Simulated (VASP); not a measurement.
# CsBr (Pm-3m) in VASP: a series of runs, part 2 of 2

VASP 6.6.1.

### Step 4. Single point, PBE

This run uses another cell than the first one, of 46.51 Å³/atom, 1.100 times its volume.

INCAR

```
SYSTEM = CsBr
PREC = Accurate
ENCUT = 520
EDIFF = 1E-6
ISMEAR = 0
SIGMA = 0.02
LREAL = .False.
LASPH = .True.
NELM = 100
ALGO = Normal
ISIF = 2
LWAVE = .False.
LCHARG = .True.
GGA = PE
LELF = .True.
LVHAR = .True.
NBANDS = 15
```

KPOINTS

```
regular mesh
0
Gamma
  6 6 6
  0 0 0
```

POSCAR

```
CsBr
1.0
    4.5309977081      0.0000000000      0.0000000000
    0.0000000000      4.5309977081      0.0000000000
    0.0000000000      0.0000000000      4.5309977081
Cs Br
1 1
Direct
    0.0000000000      0.0000000000      0.0000000000
    0.5000000000      0.5000000000      0.5000000000
```

Potentials or basis: VASP PAW PBE potentials, release 64 (Cs_sv, Br).

The run is started by

```
cat potpaw_PBE.64/Cs_sv/POTCAR potpaw_PBE.64/Br/POTCAR > POTCAR
mpirun -np 1 vasp_std > vasp.out
```

OUTCAR:

```text
SYSTEM = CsBr
   PREC = Accurate
   ENCUT = 520
   EDIFF = 1E-6
   ISMEAR = 0
   LREAL = .False.
   LASPH = .True.
   NELM = 100
   ISIF = 2
   GGA = PE

 ion  position               nearest neighbor table
   1  0.000  0.000  0.000-
   2  0.500  0.500  0.500-

  LATTYP: Found a simple cubic cell.
 ALAT       =     4.5309977081

  Lattice vectors:

 A1 = (   4.5309977081,   0.0000000000,   0.0000000000)
 A2 = (   0.0000000000,   4.5309977081,   0.0000000000)
 A3 = (   0.0000000000,   0.0000000000,   4.5309977081)

Analysis of symmetry for initial positions (statically):
=====================================================================
 Subroutine PRICEL returns:
 Original cell was already a primitive cell.

 Routine SETGRP: Setting up the symmetry group for a
 simple cubic supercell.

 Subroutine GETGRP returns: Found 48 space group operations
 (whereof 48 operations were pure point group operations)
 out of a pool of 48 trial point group operations.

The static configuration has the point symmetry O_h .
[... 167 lines left out ...]
      1     -21.0997      2.00000
      2     -13.2212      2.00000
      3      -7.7499      2.00000
      4      -7.7499      2.00000
      5      -7.7499      2.00000
      6      -1.0591      2.00000
      7      -1.0591      2.00000
      8      -1.0591      2.00000
      9       2.9106      0.00000
     10       3.9854      0.00000
     11       3.9854      0.00000
     12       7.5378      0.00000
     13       7.5378      0.00000
     14       7.5378      0.00000
[... 329 lines left out ...]
      2     -13.1064      2.00000
      3      -8.0124      2.00000
      4      -8.0124      2.00000
      5      -8.0124      2.00000
      6      -1.8744      2.00000
      7      -1.8744      2.00000
      8      -1.8744      2.00000
      9       6.5472      0.00000
     10       6.5472      0.00000
     11       6.5472      0.00000
     12       7.3597      0.00000
     13       7.3597      0.00000
     14       7.3597      0.00000
     15       9.2511      0.00000

------------------------ aborting loop because EDIFF is reached ----------------------------------------

  FORCE on cell =-STRESS in cart. coord.  units (eV):
  Direction    XX          YY          ZZ          XY          YZ          ZX
  --------------------------------------------------------------------------------------
  -------------------------------------------------------------------------------------
  Total       -0.5183285     -0.5183285     -0.5183285     -0.0000000      0.0000000      0.0000000
  in kB       -8.9275877     -8.9275877     -8.9275877     -0.0000000      0.0000000      0.0000000
  external PRESSURE =      -8.9275877 kB  Pullay stress =       0.0000000 kB

 VOLUME and BASIS-vectors are now :
 -----------------------------------------------------------------------------
  energy-cutoff  :      520.00
  volume of cell :       93.02
      direct lattice vectors                 reciprocal lattice vectors
     4.530997708  0.000000000  0.000000000     0.220701943  0.000000000  0.000000000
     0.000000000  4.530997708  0.000000000     0.000000000  0.220701943  0.000000000
     0.000000000  0.000000000  4.530997708     0.000000000  0.000000000  0.220701943

 POSITION                                       TOTAL-FORCE (eV/Angst)
 -----------------------------------------------------------------------------------
      0.00000      0.00000      0.00000         0.000000      0.000000      0.000000
      2.26550      2.26550      2.26550         0.000000      0.000000      0.000000
 -----------------------------------------------------------------------------------
    total drift:                                0.000000      0.000000      0.000000

  FREE ENERGIE OF THE ION-ELECTRON SYSTEM (eV)
  ---------------------------------------------------
  free  energy   TOTEN  =        -5.9997212924 eV

  energy  without entropy=       -5.9997212924  energy(sigma->0) =       -5.99972129
```

OSZICAR:

```text
N       E                     dE             d eps       ncg     rms          rms(c)
DAV:   1     0.922362346061E+02    0.92236E+02   -0.62645E+03   600   0.889E+02
DAV:   2     0.161277160315E+01   -0.90623E+02   -0.82841E+02   921   0.147E+02
DAV:   3    -0.623684004098E+01   -0.78496E+01   -0.78168E+01   775   0.493E+01
DAV:   4    -0.631835458342E+01   -0.81515E-01   -0.81505E-01   740   0.584E+00
DAV:   5    -0.631882159177E+01   -0.46701E-03   -0.46700E-03   789   0.467E-01    0.183E+00
DAV:   6    -0.604365806671E+01    0.27516E+00   -0.26607E-01   740   0.244E+00    0.106E+00
DAV:   7    -0.599654288720E+01    0.47115E-01   -0.13688E-01   754   0.176E+00    0.639E-01
DAV:   8    -0.599970012310E+01   -0.31572E-02   -0.16545E-02   705   0.756E-01    0.148E-01
DAV:   9    -0.599956967739E+01    0.13045E-03   -0.21757E-03   761   0.224E-01    0.808E-02
DAV:  10    -0.599971829836E+01   -0.14862E-03   -0.25946E-04   656   0.113E-01    0.189E-02
DAV:  11    -0.599972081569E+01   -0.25173E-05   -0.26189E-05   649   0.302E-02    0.116E-02
DAV:  12    -0.599972129237E+01   -0.47668E-06   -0.56031E-06   663   0.133E-02
   1 F= -.59997213E+01 E0= -.59997213E+01  d E =-.359763E-13
```

stdout:

```text
POSCAR found type information on POSCAR CsBr
 POSCAR found :  2 types and       2 ions
 scaLAPACK will be used
 LDA part: xc-table for (Slater+PW92), standard interpolation
 POSCAR, INCAR and KPOINTS ok, starting setup
 FFT: planning ... GRIDC
 FFT: planning ... GRID_SOFT
 FFT: planning ... GRID
 WAVECAR not read
 entering main loop
```

Run time: 14 s. Hardware: 1 thread of AMD EPYC 9R45 (Zen 5), shared host; peak memory 0.18 GiB.

Results:

| Property | Result |
| --- | --- |
| Free energy | -5.9997 eV |
| Pressure | -0.9 GPa |
| Band gap on the k mesh | 3.93 eV, indirect (least direct gap 3.97 eV) |

Caveat: spin-orbit coupling is left out, which moves the levels of the heavy elements. A k mesh can miss the band edges.

### Step 5. Single point, PBE

INCAR

```
PREC = Accurate
ENCUT = 520
EDIFF = 1E-6
ISMEAR = 0
SIGMA = 0.02
LREAL = F
LASPH = T
NELM = 80
ALGO = Fast
ISIF = 2
LWAVE = F
LCHARG = F
GGA = PE
NBANDS = 15
```

KPOINTS

```
regular mesh
0
Gamma
  6 6 6
```

POSCAR

```
CsBr
1.0
    4.3893102659      0.0000000000      0.0000000000
    0.0000000000      4.3893102659      0.0000000000
    0.0000000000      0.0000000000      4.3893102659
Cs Br
1 1
Direct
    0.0000000000      0.0000000000      0.0000000000
    0.5000000000      0.5000000000      0.5000000000
```

Potentials or basis: VASP PAW PBE potentials, release 64 (Cs_sv, Br).

The run is started by

```
cat potpaw_PBE.64/Cs_sv/POTCAR potpaw_PBE.64/Br/POTCAR > POTCAR
mpirun -np 1 vasp_std > vasp.out
```

OUTCAR:

```text
PREC = Accurate
   ENCUT = 520
   EDIFF = 1E-6
   ISMEAR = 0
   LREAL = F
   LASPH = T
   NELM = 80
   ISIF = 2
   GGA = PE

 ion  position               nearest neighbor table
   1  0.000  0.000  0.000-
   2  0.500  0.500  0.500-

  LATTYP: Found a simple cubic cell.
 ALAT       =     4.3893102659

  Lattice vectors:

 A1 = (   4.3893102659,   0.0000000000,   0.0000000000)
[... 539 lines left out ...]
     14       8.1952      0.00000
     15      10.2477      0.00000

------------------------ aborting loop because EDIFF is reached ----------------------------------------

  FORCE on cell =-STRESS in cart. coord.  units (eV):
  Direction    XX          YY          ZZ          XY          YZ          ZX
  --------------------------------------------------------------------------------------
  -------------------------------------------------------------------------------------
  Total        0.0263695      0.0263695      0.0263695     -0.0000000     -0.0000000      0.0000000
  in kB        0.4996008      0.4996008      0.4996008     -0.0000000     -0.0000000      0.0000000
  external PRESSURE =       0.4996008 kB  Pullay stress =       0.0000000 kB

 VOLUME and BASIS-vectors are now :
 -----------------------------------------------------------------------------
  energy-cutoff  :      520.00
  volume of cell :       84.56
      direct lattice vectors                 reciprocal lattice vectors
     4.389310266  0.000000000  0.000000000     0.227826228  0.000000000  0.000000000
     0.000000000  4.389310266  0.000000000     0.000000000  0.227826228  0.000000000
     0.000000000  0.000000000  4.389310266     0.000000000  0.000000000  0.227826228

 POSITION                                       TOTAL-FORCE (eV/Angst)
 -----------------------------------------------------------------------------------
      0.00000      0.00000      0.00000         0.000000      0.000000      0.000000
      2.19466      2.19466      2.19466         0.000000      0.000000      0.000000
 -----------------------------------------------------------------------------------
    total drift:                                0.000000      0.000000      0.000000

  FREE ENERGIE OF THE ION-ELECTRON SYSTEM (eV)
  ---------------------------------------------------
  free  energy   TOTEN  =        -6.0243098161 eV

  energy  without entropy=       -6.0243098161  energy(sigma->0) =       -6.02430982
```

Run time: 15 s. Hardware: 1 thread of AMD EPYC 9R45 (Zen 5), shared host; peak memory 0.18 GiB.

Results:

- Free energy: -6.0243 eV
- Pressure: 0.0 GPa
- Band gap on the k mesh: 4.24 eV, indirect (least direct gap 4.27 eV)

Levels at points of the mesh, in eV from the valence-band top:
```tsv
k point	band 4	band 5	band 6	band 7	band 8	band 9	band 10	band 11	band 12	band 13
(0.00, 0.00, 0.00)	-6.52	-6.52	-0.02	-0.02	-0.02	4.24	4.97	4.97	8.88	8.88
(0.50, 0.00, 0.00)	-6.44	-6.44	-1.19	-0.18	-0.18	5.89	6.95	7.36	8.31	8.60
(0.50, 0.50, 0.00)	-6.99	-6.38	-0.56	-0.56	0.00	5.21	5.44	7.14	7.14	10.56
(0.50, 0.50, 0.50)	-6.85	-6.85	-1.03	-1.03	-1.03	7.99	7.99	7.99	8.82	8.82
```

Caveat: spin-orbit coupling is left out, which moves the levels of the heavy elements. A k mesh can miss the band edges.

### Step 6. Summary

```csv
task,cell,cutoff (eV),gap on the mesh (eV),pressure (GPa)
single point,"Pm-3m, 42.28 Å³/atom",520,4.24,0.0
relaxation of cell and atoms,relaxed,600,4.23,0.0
single point,"Pm-3m, 46.51 Å³/atom",520,3.93,-0.9
```

Alike in all rows: level PBE; potentials or basis VASP PAW PBE potentials, release 64 (Cs_sv, Br); no spin polarisation; k mesh 6 × 6 × 6; smearing gaussian 0.02 eV.

Caveats: spin-orbit coupling is left out, which moves the levels of the heavy elements.

Absolute energies hang on the potentials; compare differences alone.
